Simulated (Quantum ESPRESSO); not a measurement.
# InP (P6_3mc) in Quantum ESPRESSO: settings compared, part 2 of 3

Quantum ESPRESSO 7.5. Earlier steps stand in the parts before.

## (3) Dielectric tensor, BLYP

Contents of pw.in:

```
&CONTROL
  calculation = 'scf'
  prefix = 'pwscf'
  outdir = './tmp'
  pseudo_dir = './pseudo'
  tprnfor = .true.
  tstress = .true.
  disk_io = 'low'
/
&SYSTEM
  ibrav = 0
  celldm(1) = 8
  nat = 4
  ntyp = 2
  ecutwfc = 70
  nbnd = 26
  input_dft = 'blyp'
  occupations = 'smearing'
  smearing = 'fd'
  degauss = 0.00367493
/
&ELECTRONS
  conv_thr = 8d-10
  electron_maxstep = 120
  mixing_beta = 0.5
/
ATOMIC_SPECIES
In   114.8180 In.upf
P     30.9738 P.upf
CELL_PARAMETERS alat
  0.9845734489840   0.0000000000000   0.0000000000000
 -0.4922867244802   0.8526656187018   0.0000000000000
  0.0000000000000   0.0000000000000   1.6157134909325
ATOMIC_POSITIONS crystal
In     0.3333333333    0.6666666667    0.0001962500
In     0.6666666667    0.3333333333    0.5001962500
P      0.3333333333    0.6666666667    0.3748047500
P      0.6666666667    0.3333333333    0.8748047500
K_POINTS automatic
6 6 4 0 0 1
```

Contents of gamma.in:

```
&CONTROL
  calculation = 'bands'
  prefix = 'pwscf'
  outdir = './tmp'
  pseudo_dir = './pseudo'
  disk_io = 'low'
  verbosity = 'high'
/
&SYSTEM
  ibrav = 0
  celldm(1) = 8
  nat = 4
  ntyp = 2
  ecutwfc = 70
  nbnd = 26
  input_dft = 'blyp'
  occupations = 'smearing'
  smearing = 'fd'
  degauss = 0.00367493
/
&ELECTRONS
  conv_thr = 1d-08
  electron_maxstep = 120
  mixing_beta = 0.5
  diago_full_acc = .true.
  startingwfc = 'random'
/
ATOMIC_SPECIES
In   114.8180 In.upf
P     30.9738 P.upf
CELL_PARAMETERS alat
  0.9845734489840   0.0000000000000   0.0000000000000
 -0.4922867244802   0.8526656187018   0.0000000000000
  0.0000000000000   0.0000000000000   1.6157134909325
ATOMIC_POSITIONS crystal
In     0.3333333333    0.6666666667    0.0001962500
In     0.6666666667    0.3333333333    0.5001962500
P      0.3333333333    0.6666666667    0.3748047500
P      0.6666666667    0.3333333333    0.8748047500
K_POINTS crystal
1
0.0 0.0 0.0 1
```

Contents of scf2.in:

```
&CONTROL
  calculation = 'scf'
  prefix = 'pwscf'
  outdir = './tmp'
  pseudo_dir = './pseudo'
  tprnfor = .true.
  tstress = .true.
  disk_io = 'low'
/
&SYSTEM
  ibrav = 0
  celldm(1) = 8
  nat = 4
  ntyp = 2
  ecutwfc = 70
  nbnd = 26
  input_dft = 'blyp'
  occupations = 'fixed'
/
&ELECTRONS
  conv_thr = 1d-13
  electron_maxstep = 120
  mixing_beta = 0.5
  startingpot = 'file'
/
ATOMIC_SPECIES
In   114.8180 In.upf
P     30.9738 P.upf
CELL_PARAMETERS alat
  0.9845734489840   0.0000000000000   0.0000000000000
 -0.4922867244802   0.8526656187018   0.0000000000000
  0.0000000000000   0.0000000000000   1.6157134909325
ATOMIC_POSITIONS crystal
In     0.3333333333    0.6666666667    0.0001962500
In     0.6666666667    0.3333333333    0.5001962500
P      0.3333333333    0.6666666667    0.3748047500
P      0.6666666667    0.3333333333    0.8748047500
K_POINTS automatic
6 6 4 0 0 1
```

Contents of ph.in:

```
dielectric of InP
&INPUTPH
  prefix = 'pwscf'
  outdir = './tmp'
  tr2_ph = 1d-18
  fildyn = 'dyn'
  niter_ph = 90
  alpha_mix(1) = 0.7
  epsil = .true.
  trans = .false.
  zeu = .true.
/
0.0000000000 0.0000000000 0.0000000000
```

Potentials or basis: PseudoDojo 0.4.1 SR PBE standard.

Command:

```
> OMP_NUM_THREADS=1 pw.x -in pw.in > pw.out
> OMP_NUM_THREADS=1 pw.x -in gamma.in > gamma.out
> OMP_NUM_THREADS=1 pw.x -in scf2.in > scf2.out
> OMP_NUM_THREADS=1 ph.x -in ph.in > ph.out
```

pw.out:

```text
This program is part of the open-source Quantum ESPRESSO suite
     for quantum simulation of materials; please cite
         "P. Giannozzi et al., J. Phys.:Condens. Matter 21 395502 (2009);
         "P. Giannozzi et al., J. Phys.:Condens. Matter 29 465901 (2017);
         "P. Giannozzi et al., J. Chem. Phys. 152 154105 (2020);
     in publications or presentations arising from this work. More details at

     IMPORTANT: XC functional enforced from input :
     Exchange-correlation= BLYP
                           (   1   3   1   3   0   0   0)
     Any further DFT definition will be discarded
     Please, verify this is what you really want

     Message from routine setup:
     using ibrav=0 with symmetry is DISCOURAGED, use correct ibrav instead

     G-vector sticks info
     --------------------
     sticks:   dense  smooth     PW     G-vecs:    dense   smooth      PW
     Sum        1189    1189    349                54837    54837    8389

     Using Slab Decomposition

     bravais-lattice index     =            0
     lattice parameter (alat)  =       8.0000  a.u.
     unit-cell volume          =     694.4823 (a.u.)^3
     number of atoms/cell      =            4
     number of atomic types    =            2
     number of electrons       =        36.00
     number of Kohn-Sham states=           26
     kinetic-energy cutoff     =      70.0000  Ry
     charge density cutoff     =     280.0000  Ry
     scf convergence threshold =      8.0E-10
     mixing beta               =       0.5000
     number of iterations used =            8  plain     mixing
     Exchange-correlation= BLYP
                           (   1   3   1   3   0   0   0)

     celldm(1)=   8.000000  celldm(2)=   0.000000  celldm(3)=   0.000000
     celldm(4)=   0.000000  celldm(5)=   0.000000  celldm(6)=   0.000000

     crystal axes: (cart. coord. in units of alat)
               a(1) = (   0.984573   0.000000   0.000000 )
               a(2) = (  -0.492287   0.852666   0.000000 )
               a(3) = (   0.000000   0.000000   1.615713 )

     reciprocal axes: (cart. coord. in units 2 pi/alat)
               b(1) = (  1.015668  0.586396 -0.000000 )
               b(2) = (  0.000000  1.172793  0.000000 )
               b(3) = (  0.000000 -0.000000  0.618922 )
[... 49 lines left out ...]
        k(    9) = (   0.1692780   0.2931982   0.0773652), wk =   0.1666667
        k(   10) = (   0.1692780   0.2931982   0.2320956), wk =   0.1666667
        k(   11) = (   0.1692780   0.4886636   0.0773652), wk =   0.3333333
        k(   12) = (   0.1692780   0.4886636   0.2320956), wk =   0.3333333
        k(   13) = (   0.3385561   0.5863963   0.0773652), wk =   0.0555556
        k(   14) = (   0.3385561   0.5863963   0.2320956), wk =   0.0555556

     Dense  grid:    54837 G-vectors     FFT dimensions: (  45,  45,  72)

     Initial potential from superposition of free atoms

     starting charge      35.9919, renormalised to      36.0000
     Starting wfcs are   26 randomized atomic wfcs

     Self-consistent Calculation

     iteration #  1     ecut=    70.00 Ry     beta= 0.50
     Davidson diagonalization with overlap
     ethr =  1.00E-02,  avg # of iterations =  4.8

     Threshold (ethr) on eigenvalues was too large:
     Diagonalizing with lowered threshold

     Davidson diagonalization with overlap
     ethr =  6.46E-04,  avg # of iterations =  1.5

     total energy              =    -292.63693416 Ry
     estimated scf accuracy    <       0.23290216 Ry
[... 57 lines left out ...]
     iteration # 10     ecut=    70.00 Ry     beta= 0.50
     Davidson diagonalization with overlap
     ethr =  3.00E-11,  avg # of iterations =  2.0

     End of self-consistent calculation

          k = 0.0000 0.0000 0.0774 (  6863 PWs)   bands (ev):

    -7.0774  -6.9796  -6.9685  -6.9685  -6.9495  -6.9495  -6.8513  -6.8513
    -6.8228  -6.8228  -4.0498  -2.5579   1.8516   6.3709   6.3709   6.5911
     7.2888   7.2888   8.4449   8.5564  11.3323  11.3323  11.5187  12.7074
    12.7074  14.7953
[... 31 lines left out ...]
    -7.1024  -7.0775  -6.9360  -6.9287  -6.9207  -6.9150  -6.8550  -6.8460
    -6.8321  -6.8215  -2.8128  -2.3551   2.1776   2.7890   4.8512   5.6500
     5.9455   6.1140   9.1478   9.7338  10.9361  11.6256  13.0761  13.6679
    14.2385  14.2429

          k = 0.0000-0.5864 0.0774 (  6850 PWs)   bands (ev):

    -7.1332  -7.0864  -6.9376  -6.9344  -6.8941  -6.8929  -6.8700  -6.8477
    -6.8283  -6.8077  -2.4813  -1.8396   1.5576   2.3647   4.1217   5.1196
     5.5828   6.2951   9.2858   9.5470  11.2626  12.2840  12.3958  13.2214
    15.1315  16.3196

          k = 0.0000-0.5864 0.2321 (  6860 PWs)   bands (ev):

    -7.1189  -7.0999  -6.9309  -6.9208  -6.9144  -6.9039  -6.8560  -6.8450
    -6.8243  -6.8160  -2.3039  -2.0355   1.5606   1.8913   5.0593   5.4087
     5.8658   5.8846   8.9244   9.3565  10.8881  10.9798  13.2267  13.9495
    14.7278  15.2695
[... 38 lines left out ...]
    -7.1029  -7.1029  -6.9292  -6.9124  -6.9124  -6.9109  -6.8462  -6.8394
    -6.8394  -6.8354  -1.9554  -1.9554   1.7399   1.7399   3.9619   4.5155
     5.7486   5.7486  10.1136  10.1136  11.3491  12.8948  12.9201  12.9201
    14.9555  14.9555

     the Fermi energy is     7.8819 ev

!    total energy              =    -292.69112230 Ry
     estimated scf accuracy    <          3.6E-10 Ry
     smearing contrib. (-TS)   =      -0.00000004 Ry
     internal energy E=F+TS    =    -292.69112226 Ry

     The total energy is F=E-TS. E is the sum of the following terms:
     one-electron contribution =    -101.85385974 Ry
     hartree contribution      =      74.64682049 Ry
     xc contribution           =     -87.53717980 Ry
     ewald contribution        =    -177.94690321 Ry

     convergence has been achieved in  10 iterations

     Forces acting on atoms (cartesian axes, Ry/au):

     atom    1 type  1   force =     0.00000000   -0.00000000    0.00035634
     atom    2 type  1   force =    -0.00000000    0.00000000    0.00035634
     atom    3 type  2   force =     0.00000000    0.00000000   -0.00035634
     atom    4 type  2   force =     0.00000000    0.00000000   -0.00035634

     Total force =     0.000713     Total SCF correction =     0.000002

     Computing stress (Cartesian axis) and pressure

          total   stress  (Ry/bohr**3)                   (kbar)     P=       51.98
   0.00035003  -0.00000000   0.00000000           51.49       -0.00        0.00
  -0.00000000   0.00035003   0.00000000           -0.00       51.49        0.00
   0.00000000   0.00000000   0.00035996            0.00        0.00       52.95

=------------------------------------------------------------------------------=
   JOB DONE.
=------------------------------------------------------------------------------=
```

gamma.out:

```text
This program is part of the open-source Quantum ESPRESSO suite
     for quantum simulation of materials; please cite
         "P. Giannozzi et al., J. Phys.:Condens. Matter 21 395502 (2009);
         "P. Giannozzi et al., J. Phys.:Condens. Matter 29 465901 (2017);
         "P. Giannozzi et al., J. Chem. Phys. 152 154105 (2020);
     in publications or presentations arising from this work. More details at
[... 237 lines left out ...]
    -6.8217  -6.8217  -4.0926  -2.4562   1.6727   6.3393   6.3393   7.2311
     7.3356   7.3356   7.8926   8.5165  11.2902  11.2902  11.5889  12.7966
    12.7966  15.0493

=------------------------------------------------------------------------------=
   JOB DONE.
=------------------------------------------------------------------------------=
```

scf2.out:

```text
This program is part of the open-source Quantum ESPRESSO suite
     for quantum simulation of materials; please cite
         "P. Giannozzi et al., J. Phys.:Condens. Matter 21 395502 (2009);
         "P. Giannozzi et al., J. Phys.:Condens. Matter 29 465901 (2017);
         "P. Giannozzi et al., J. Chem. Phys. 152 154105 (2020);
[... 268 lines left out ...]
  -0.00000000   0.00034988   0.00000000           -0.00       51.47        0.00
   0.00000000   0.00000000   0.00035980            0.00        0.00       52.93

=------------------------------------------------------------------------------=
   JOB DONE.
=------------------------------------------------------------------------------=
```

It took 13 min on 1 thread of Arm Neoverse V1, shared host; peak memory 0.14 GiB.

Results:

* Free energy: -3982.2656 eV
* Pressure: 5.2 GPa
* Largest force: 0.009 eV/Å
* Electronic dielectric tensor (diagonal): 12.95, 12.95, 10.07
* Born charges (mean of the diagonal): In +2.51; P -2.65 e

Forces on the atoms (eV/Å):
```
In   0.000  0.000  0.009
In   0.000  0.000  0.009
P    0.000  0.000 -0.009
P    0.000  0.000 -0.009
```

Levels at points of the mesh, in eV from the valence-band top:
```csv
k point,band 15,band 16,band 17,band 18,band 19,band 20,band 21,band 22
"(0.00, 0.00, 0.12)",-0.92,-0.70,0.00,0.00,1.16,1.27,4.04,4.04
```

Electronic dielectric tensor:
```
12.95  0.00  0.00
 0.00 12.95  0.00
 0.00  0.00 10.07
```

Born effective charge tensors (e):
atom 1, In
```
2.46 0.00 0.00
0.00 2.46 0.00
0.00 0.00 2.61
```
atom 2, In
```
2.46 0.00 0.00
0.00 2.46 0.00
0.00 0.00 2.61
```
atom 3, P
```
-2.69  0.00  0.00
 0.00 -2.69  0.00
 0.00  0.00 -2.58
```
atom 4, P
```
-2.69  0.00  0.00
 0.00 -2.69  0.00
 0.00  0.00 -2.58
```

Caveat: the mesh is thin for the dielectric tensor, Born charges and intensities, which usually come out too large; the potentials were made for another functional, which shifts forces and pressure; the cell is more than 3 GPa from zero pressure, which shifts response properties; the Born charges break their sum rule by 0.29 e, a sign of too thin a mesh.

[end of part 2 of 3]
